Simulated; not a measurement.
Crystal: MnBr2.

```
Br Mn
1.0
     3.82000    0.00000    0.00000
    -1.91000    3.30822    0.00000
     0.00000    0.00000    6.19000
Br Mn
2 1
Direct
  0.66667 0.33333 0.75000
  0.33333 0.66667 0.25000
  0.00000 0.00000 0.00000
```

Alike in all runs: program unnamed; functional PBE; potentials or basis built-in PAW; cutoff 420 eV (not typed: the program's choice for these potentials); k mesh 7 × 7 × 4; occupations fermi-dirac, width 0.05 eV.

Problem. Only the start or the spin constraint differs. Which run ends lowest in energy?
A. collinear spin, ferromagnetic start of up to 3 μB; fixed moment 3
B. collinear spin, ferromagnetic start of up to 4 μB; fixed moment 4
C. collinear spin, ferromagnetic start of up to 5 μB; fixed moment 5
D. collinear spin, ferromagnetic start of up to 1 μB; fixed moment 1
E. collinear spin, program default start; fixed moment 0
F. collinear spin, ferromagnetic start of up to 2 μB; fixed moment 2

Solution. C.

```csv
start,free energy over the lowest (meV/atom),net moment (μB),site or absolute moments (μB),gap
"collinear spin, ferromagnetic start of up to 5 μB; fixed moment 5",0.0,5.00,Br +0.11; Mn +4.42,-
"collinear spin, ferromagnetic start of up to 3 μB; fixed moment 3",486.7,3.00,Br -0.03; Mn +2.93,-
"collinear spin, ferromagnetic start of up to 8 μB; fixed moment 8",3208.6,8.00,Br +0.79; Mn +4.85,-
"collinear spin, ferromagnetic start of up to 1 μB; fixed moment 1",660.6,1.00,Br -0.04; Mn +1.02,-
"collinear spin, ferromagnetic start of up to 2 μB; fixed moment 2",635.8,2.00,Br -0.04; Mn +1.97,-
"collinear spin, ferromagnetic start of up to 4 μB; fixed moment 4",255.8,4.00,Br +0.01; Mn +3.75,-
"collinear spin, ferromagnetic start of up to 6 μB; fixed moment 6",942.0,6.00,Br +0.35; Mn +4.59,-
"collinear spin, program default start; fixed moment 0",861.6,0.00,-,-
```

All polarised runs hold their moment fixed, so the table maps the energy against it. A still lower state may exist.

Caveats: the total moment is fixed, so each spin has its own Fermi level.

Timing: 8 timed runs behind this (PBE single point; inputs of 3 atoms) took 1.9 to 4.2 s of wall time each (median 3.6 s), on 2 threads of Arm Neoverse V2. Launch command: `dft run input.yaml --threads 2 --pin off --max-ram 5632MiB --backend cpu --events-out ev --progress --plain --runs-dir out`. The hosts were shared, so the times are rough. The program was a development build.
